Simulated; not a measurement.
# NiTe: the cost of one run

Computed with an electronic-structure code (DFT LDA+U (U = 6 eV, J = 0.7 eV on Ni d), plane waves, PAW, unless a step's input says otherwise).

7 further runs of the same task are left out: 7 that didn't finish.

## Step 1: The system as given

The structure is hexagonal, space group P6_3/mmc (No. 194). Conventional cell: a = 3.957 Å, b = 3.957 Å, c = 5.354 Å, α = 90.00°, β = 90.00°, γ = 120.00°. Ni (site symmetry -3m) has 6 Te at 2.65 Å and 2 Ni at 2.68 Å as nearest neighbours. Te (site symmetry -6m2) is surrounded by 6 Ni at 2.65 Å.

Coordinates:

```xyz
8
Lattice="3.9570 0.0000 0.0000 -3.9570 6.8537 0.0000 0.0000 0.0000 5.3540" Properties=species:S:1:pos:R:3 pbc="T T T"
Ni    0.0000    0.0000    0.0000
Ni    0.0000    0.0000    2.6770
Te    0.0000    2.2846    1.3385
Te    1.9785    1.1423    4.0155
Ni   -1.9785    3.4269    0.0000
Ni   -1.9785    3.4269    2.6770
Te   -1.9785    5.7114    1.3385
Te    0.0000    4.5691    4.0155
```

An earlier series on this cell reached its lowest free state from «antiferromagnetic start, free», perhaps among other starts.

## Step 2: Total moment locked, 6.00 μB per cell

The input, input.yaml:

```yaml
crystal:
  lattice:
    - [3.95699875, 0.0, 0.0]
    - [-3.95699876, 6.85372288, 0.0]
    - [0.0, 0.0, 5.35399979]
  atoms:
    - { symbol: Ni, position: [0.0, 0.0, 0.0], spin: 1.5 }
    - { symbol: Ni, position: [0.0, 0.0, 0.5], spin: 1.5 }
    - { symbol: Te, position: [0.3333333333, 0.3333333334, 0.25] }
    - { symbol: Te, position: [0.6666666667, 0.1666666666, 0.75] }
    - { symbol: Ni, position: [0.0, 0.5, 0.0], spin: 1.5 }
    - { symbol: Ni, position: [0.0, 0.5, 0.5], spin: 1.5 }
    - { symbol: Te, position: [0.3333333333, 0.8333333333, 0.25] }
    - { symbol: Te, position: [0.6666666667, 0.6666666666, 0.75] }
basis:
  ecutwfc: 420
  ecutrho_ratio: 4
kpoints:
  mp_grid: { grid: [6, 6, 4] }
hamiltonian:
  xc: lda
  hubbard:
    sites:
      - { site: 0, l: d, u: 6.0, j: 0.7, starting_ns: [{ spin: up, occupation_matrix: s0up }, { spin: down, occupation_matrix: s0down }] }
      - { site: 1, l: d, u: 6.0, j: 0.7, starting_ns: [{ spin: up, occupation_matrix: s1up }, { spin: down, occupation_matrix: s1down }] }
      - { site: 4, l: d, u: 6.0, j: 0.7, starting_ns: [{ spin: up, occupation_matrix: s4up }, { spin: down, occupation_matrix: s4down }] }
      - { site: 5, l: d, u: 6.0, j: 0.7, starting_ns: [{ spin: up, occupation_matrix: s5up }, { spin: down, occupation_matrix: s5down }] }
    occupation_matrices:
      s0up:
        matrix:
          - [0.97, 0.0, 0.0, 0.0, 0.0]
          - [0.0, 0.97, 0.0, 0.0, 0.0]
          - [0.0, 0.0, 0.97, 0.0, 0.0]
          - [0.0, 0.0, 0.0, 0.97, 0.0]
          - [0.0, 0.0, 0.0, 0.0, 0.97]
      s0down:
        matrix:
          - [0.97, 0.0, -0.00073, -0.00061, 0.0]
          - [0.0, 0.42266, 0.0, 0.0, -0.46946]
          - [-0.00073, 0.0, 0.4127, -0.46781, 0.0]
          - [-0.00061, 0.0, -0.46781, 0.5773, 0.0]
          - [0.0, -0.46946, 0.0, 0.0, 0.56734]
      s1up:
        matrix:
          - [0.97, 0.0, 0.0, 0.0, 0.0]
          - [0.0, 0.97, 0.0, 0.0, 0.0]
          - [0.0, 0.0, 0.97, 0.0, 0.0]
          - [0.0, 0.0, 0.0, 0.97, 0.0]
          - [0.0, 0.0, 0.0, 0.0, 0.97]
      s1down:
        matrix:
          - [0.97, 0.0, 0.00073, -0.00061, 0.0]
          - [0.0, 0.42266, 0.0, 0.0, 0.46946]
          - [0.00073, 0.0, 0.4127, 0.46781, 0.0]
          - [-0.00061, 0.0, 0.46781, 0.5773, 0.0]
          - [0.0, 0.46946, 0.0, 0.0, 0.56734]
      s4up:
        matrix:
          - [0.97, 0.0, 0.0, 0.0, 0.0]
          - [0.0, 0.97, 0.0, 0.0, 0.0]
          - [0.0, 0.0, 0.97, 0.0, 0.0]
          - [0.0, 0.0, 0.0, 0.97, 0.0]
          - [0.0, 0.0, 0.0, 0.0, 0.97]
      s4down:
        matrix:
          - [0.97, 0.0, -0.00073, -0.00061, 0.0]
          - [0.0, 0.42266, 0.0, 0.0, -0.46946]
          - [-0.00073, 0.0, 0.4127, -0.46781, 0.0]
          - [-0.00061, 0.0, -0.46781, 0.5773, 0.0]
          - [0.0, -0.46946, 0.0, 0.0, 0.56734]
      s5up:
        matrix:
          - [0.97, 0.0, 0.0, 0.0, 0.0]
          - [0.0, 0.97, 0.0, 0.0, 0.0]
          - [0.0, 0.0, 0.97, 0.0, 0.0]
          - [0.0, 0.0, 0.0, 0.97, 0.0]
          - [0.0, 0.0, 0.0, 0.0, 0.97]
      s5down:
        matrix:
          - [0.97, 0.0, 0.00073, -0.00061, 0.0]
          - [0.0, 0.42266, 0.0, 0.0, 0.46946]
          - [0.00073, 0.0, 0.4127, 0.46781, 0.0]
          - [-0.00061, 0.0, 0.46781, 0.5773, 0.0]
          - [0.0, 0.46946, 0.0, 0.0, 0.56734]
    ns_hold: { iters: 8 }
scf:
  occupations: { method: gaussian, width: 0.05 }
  lower_state_search: "off"
  max_iter: 150
output:
  forces: true
  stress: true
  eigenvalues: true
  populations: true
  hubbard:
    sites:
      - { site: 0, l: d }
      - { site: 1, l: d }
      - { site: 4, l: d }
      - { site: 5, l: d }
magnetization:
  spin_polarized: true
  initial_magnetization: 6.0
  spin_locking: { lock_magnetization: hard }
```

The typed matrices put 0.97 on the chosen orbitals and 0.02 on the others, and are held for 8 cycles. The lock stays on to the end, so the result is a constrained state.

The run is started by

```bash
dft run input.yaml --threads 4 --pin off --max-ram 6144MiB --backend cpu --events-out ev --progress --plain --runs-dir out
```

Q: Estimate wall time and peak memory on 4 threads of Arm Neoverse V2, shared host.

About 79 s, with a peak of 1.3 GiB.
